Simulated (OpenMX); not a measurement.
# Te2Pt (Moncheite) (P-3m1) in OpenMX: equation of state

How stiff is Te2Pt (Moncheite) in PBE, and what volume does it want? The cell is scaled to several volumes.

All numbers are computed with OpenMX 3.8.5; they aren't measurements. Logs are shortened: lines on timing, memory, paths and dates and some standing lists are left out, and cuts for length are marked.

## 1. The crystal as given

It takes space group P-3m1 (No. 164, trigonal). Conventional cell: a = 4.010 Å, b = 4.010 Å, c = 5.201 Å, α = 90.00°, β = 90.00°, γ = 120.00°. Pt (site symmetry -3m) is surrounded by 6 Te at 2.66 Å. Te (site symmetry 3m) is surrounded by 3 Pt at 2.66 Å.

## 2. Single point, PBE, 23.66 Å³/atom (volume scaled by 0.98)

The input, Te2Pt.dat:

```
System.CurrrentDirectory             ./
System.Name                          Te2Pt
DATA.PATH                            ./DFT_DATA13
level.of.stdout                      1
level.of.fileout                     0
Species.Number                       2
<Definition.of.Atomic.Species
  Pt  Pt7.0-s3p2d2f1         Pt_PBE13
  Te  Te7.0-s3p2d2f1         Te_PBE13
Definition.of.Atomic.Species>

Atoms.Number                         3
Atoms.SpeciesAndCoordinates.Unit     FRAC
<Atoms.SpeciesAndCoordinates
    1  Pt    0.0000000000    0.0000000000    0.0000000000   8.000  8.000
    2  Te    0.6666666667    0.3333333333    0.7500000000   8.000  8.000
    3  Te    0.3333333333    0.6666666667    0.2500000000   8.000  8.000
Atoms.SpeciesAndCoordinates>

Atoms.UnitVectors.Unit               Ang
<Atoms.UnitVectors
     3.9830864374    0.0000000000    0.0000000000
    -1.9915432187    3.4494540403    0.0000000000
     0.0000000000    0.0000000000    5.1660929080
Atoms.UnitVectors>

scf.XcType                           GGA-PBE
scf.SpinPolarization                 off
scf.ElectronicTemperature            580.226
scf.maxIter                          100
scf.EigenvalueSolver                 band
scf.Kgrid                            9 9 5
scf.Mixing.Type                      rmm-diisk
scf.Init.Mixing.Weight               0.05
scf.Min.Mixing.Weight                0.001
scf.Max.Mixing.Weight                0.3
scf.Mixing.History                   25
scf.Mixing.StartPulay                8
scf.criterion                        1.0e-8
MD.Type                              nomd
scf.Ngrid                            48 48 70
scf.energycutoff                     500.0
```

Potentials or basis: OpenMX 2013 PBE set, Pt7.0-s3p2d2f1, Te7.0-s3p2d2f1, fixed grid of 48 × 48 × 70 points.

The run is started by

```
$ openmx Te2Pt.dat -nt 1 > Te2Pt.std
```

Te2Pt.out:

```text
Required cutoff energy (Ryd) for 3D-grids = 525.9159
      Used cutoff energy (Ryd) for 3D-grids = 535.1602, 535.1602, 507.4272
  Num. of grids of a-, b-, and c-axes = 48, 48, 70

  Num.Grid1.    48
  Num.Grid2.    48
  Num.Grid3.    70

  Cell_Volume =    478.992610721539 (Bohr^3)
  GridVol     =      0.002969944263 (Bohr^3)
  Cell vectors (bohr) of the grid cell (gtv)
    gtv_a =  0.156811290740,  0.000000000000,  0.000000000000
    gtv_b = -0.078405645370,  0.135802561383,  0.000000000000
    gtv_c =  0.000000000000,  0.000000000000,  0.139464286109
    |gtv_a| =  0.156811290740
    |gtv_b| =  0.156811290741
    |gtv_c| =  0.139464286109

***********************************************************

***********************************************************
                  SCF history at MD= 1
***********************************************************

   SCF=   1  NormRD=  1.000000000000  Uele= -49.760474389932
   SCF=   2  NormRD=  1.564111253785  Uele= -49.890167361388
   SCF=   3  NormRD=  1.511220040678  Uele= -49.915662798851
   SCF=   4  NormRD=  0.845320081480  Uele= -50.286891505974
   SCF=   5  NormRD=  0.543041436887  Uele= -50.504519981977
   SCF=   6  NormRD=  0.381330332798  Uele= -50.602729712648
   SCF=   7  NormRD=  0.266128357507  Uele= -50.666525558012
   SCF=   8  NormRD=  0.186460854664  Uele= -50.705389386926
   SCF=   9  NormRD=  0.008813619286  Uele= -50.774602107960
   SCF=  10  NormRD=  0.007350655824  Uele= -50.763469258082
   SCF=  11  NormRD=  0.001005917475  Uele= -50.766022507585
   SCF=  12  NormRD=  0.000126786739  Uele= -50.765809552016
   SCF=  13  NormRD=  0.000068244378  Uele= -50.765703616169
   SCF=  14  NormRD=  0.000002662920  Uele= -50.765731135639
   SCF=  15  NormRD=  0.000000318198  Uele= -50.765732501796
   SCF=  16  NormRD=  0.000000084605  Uele= -50.765732511931
   SCF=  17  NormRD=  0.000000009723  Uele= -50.765732503004

***********************************************************
        Total energy (Hartree) at MD = 1
***********************************************************

  Uele.        -50.765732503004

  Ukin.        160.787775024913
  UH0.       -3204.931152003447
  UH1.           0.015657915426
  Una.        -121.250050973230
  Unl.         -46.376993703983
  Uxc0.        -23.539504908632
  Uxc1.        -23.539504908632
  Ucore.      2969.547763587706
  Uhub.          0.000000000000
  Ucs.           0.000000000000
  Uzs.           0.000000000000
  Uzo.           0.000000000000
  Uef.           0.000000000000
  UvdW           0.000000000000
  Utot.       -289.286009969879

  Note:
[... 19 lines left out ...]
  (see also PRB 72, 045121(2005) for the energy contributions)

  Chemical potential (Hartree)      -0.136774930278

***********************************************************
           Eigenvalues (Hartree) of SCF KS-eq.
***********************************************************

   Chemical Potential (Hatree) =  -0.13677493027817
   Number of States            =  48.00000000000006
   Eigenvalues
              Up-spin           Down-spin

   kloop=0
   k1=  -0.44444 k2=  -0.44445 k3=  -0.40000

    1   -2.12011694444357  -2.12011694444357
    2   -2.11986169072510  -2.11986169072510
    3   -2.11324244143278  -2.11324244143278
    4   -1.52154388687874  -1.52154388687874
    5   -1.52148142690312  -1.52148142690312
    6   -1.52141285708189  -1.52141285708189
[... 61 lines left out ...]
   31    0.21345908913221   0.21345908913221
   32    0.24341605173960   0.24341605173960
   [... 46 higher levels ...]

   [... 200 further k-points ...]

   kloop=202
   k1=   0.00000 k2=  -0.00000 k3=   0.00000

    1   -2.11965905617109  -2.11965905617109
    2   -2.11964983762145  -2.11964983762145
    3   -2.11319813129120  -2.11319813129120
    4   -1.52166949073582  -1.52166949073582
    5   -1.52164426259391  -1.52164426259391
    6   -1.52159326041769  -1.52159326041769
[... 24 lines left out ...]
   31    0.22916009191392   0.22916009191392
   32    0.23112442373990   0.23112442373990
   [... 46 higher levels ...]

***********************************************************
                   Mulliken populations
***********************************************************

  Total spin moment (muB)   0.000000000

                    Up spin      Down spin     Sum           Diff
      1   Pt      7.652282696  7.652282696  15.304565393   0.000000000
      2   Te      8.173858652  8.173858652  16.347717304   0.000000000
      3   Te      8.173858652  8.173858652  16.347717304   0.000000000

 Sum of MulP: up   =    24.00000 down          =    24.00000
              total=    48.00000 ideal(neutral)=    48.00000

  Decomposed Mulliken populations

    1   Pt          Up spin      Down spin     Sum           Diff
            multiple
  s           0    0.145278749  0.145278749   0.290557497   0.000000000
   sum over m      0.145278749  0.145278749   0.290557497   0.000000000
  s           1   -0.003329390 -0.003329390  -0.006658781   0.000000000
   sum over m     -0.003329390 -0.003329390  -0.006658781   0.000000000
  s           2   -0.002408115 -0.002408115  -0.004816230   0.000000000
   sum over m     -0.002408115 -0.002408115  -0.004816230   0.000000000
   sum over m+mul  0.139541243  0.139541243   0.279082487   0.000000000
  px          0    0.995537587  0.995537587   1.991075174   0.000000000
  py          0    0.995525626  0.995525626   1.991051252   0.000000000
  pz          0    0.995524065  0.995524065   1.991048131   0.000000000
   sum over m      2.986587279  2.986587279   5.973174557   0.000000000
  px          1    0.083878075  0.083878075   0.167756150   0.000000000
  py          1    0.084061977  0.084061977   0.168123954   0.000000000
  pz          1    0.088089870  0.088089870   0.176179741   0.000000000
   sum over m      0.256029922  0.256029922   0.512059844   0.000000000
   sum over m+mul  3.242617201  3.242617201   6.485234402   0.000000000
  d3z^2-r^2   0    0.914403485  0.914403485   1.828806969   0.000000000
  dx^2-y^2    0    0.841890313  0.841890313   1.683780627   0.000000000
  dxy         0    0.842096197  0.842096197   1.684192393   0.000000000
[... 85 lines left out ...]
  d3z^2-r^2   1    0.046012133  0.046012133   0.092024266   0.000000000
  dx^2-y^2    1    0.055171125  0.055171125   0.110342250   0.000000000
  dxy         1    0.055169687  0.055169687   0.110339374   0.000000000
  dxz         1    0.050116161  0.050116161   0.100232322   0.000000000
  dyz         1    0.050152935  0.050152935   0.100305871   0.000000000
   sum over m      0.256622042  0.256622042   0.513244083   0.000000000
   sum over m+mul  5.256926218  5.256926218  10.513852437   0.000000000
  f5z^2-3r^2  0    0.004067383  0.004067383   0.008134767   0.000000000
  f5xz^2-xr^2 0    0.010759159  0.010759159   0.021518318   0.000000000
  f5yz^2-yr^2 0    0.010760870  0.010760870   0.021521740   0.000000000
  fzx^2-zy^2  0    0.010075616  0.010075616   0.020151232   0.000000000
  fxyz        0    0.010069896  0.010069896   0.020139791   0.000000000
  fx^3-3*xy^2 0    0.003871135  0.003871135   0.007742271   0.000000000
  f3yx^2-y^3  0    0.005240647  0.005240647   0.010481295   0.000000000
   sum over m      0.054844707  0.054844707   0.109689414   0.000000000
   sum over m+mul  0.054844707  0.054844707   0.109689414   0.000000000

***********************************************************
       xyz-coordinates (Ang) and forces (Hartree/Bohr)
***********************************************************

<coordinates.forces
  3
    1    Pt     0.00000   0.00000   0.00000  -0.000000000135  0.000000000000  0.000000000002
    2    Te     1.99154   1.14982   3.87457  -0.000121376436  0.000180857135 -0.034048754494
    3    Te    -0.00000   2.29964   1.29152   0.000121376572 -0.000180857135  0.034048754494
coordinates.forces>

***********************************************************
       Fractional coordinates of the final structure
***********************************************************

     1     Pt     0.00000000000000   0.00000000000000   0.00000000000000
     2     Te     0.66666666670000   0.33333333330000   0.75000000000000
     3     Te     0.33333333330000   0.66666666670000   0.25000000000000
```

Te2Pt.std:

```text
*******************************************************
 Welcome to OpenMX   Ver. 3.8.5
 Copyright (C), 2002-2014, T. Ozaki
 OpenMX comes with ABSOLUTELY NO WARRANTY.
 This is free software, and you are welcome to
 redistribute it under the constitution of the GNU-GPL.
*******************************************************
[... 210 lines left out ...]
  Uzs   =       0.000000000000
  Uzo   =       0.000000000000
  Uef   =       0.000000000000
  UvdW  =       0.000000000000
  Utot  =    -289.286009969879

*******************************************************
             MD or geometry opt. at MD = 1
*******************************************************

outputting data on grids to files...

The calculation was normally finished.
```

Wall time 3.2 min (1 thread of Arm Neoverse V2, shared host); peak memory 1.3 GiB.

Results:

```
Free energy            : -7871.8801 eV
Largest force          : 1.751 eV/Å
Band gap on the k mesh : none (metal or under the smearing width)
Mulliken charges       : Pt +0.70; Te -0.35 e
```

Caveat: the basis has few d functions beyond the semicore shells, which can make volumes several per cent too large; Mulliken charges move with the basis; the basis of atomic orbitals isn't converged, which shifts pressures, moduli and gaps; forces of over 1 eV/Å show positions far from the minimum, so gaps and moduli don't describe the material at rest.

(Continued in part 2 of 2.)
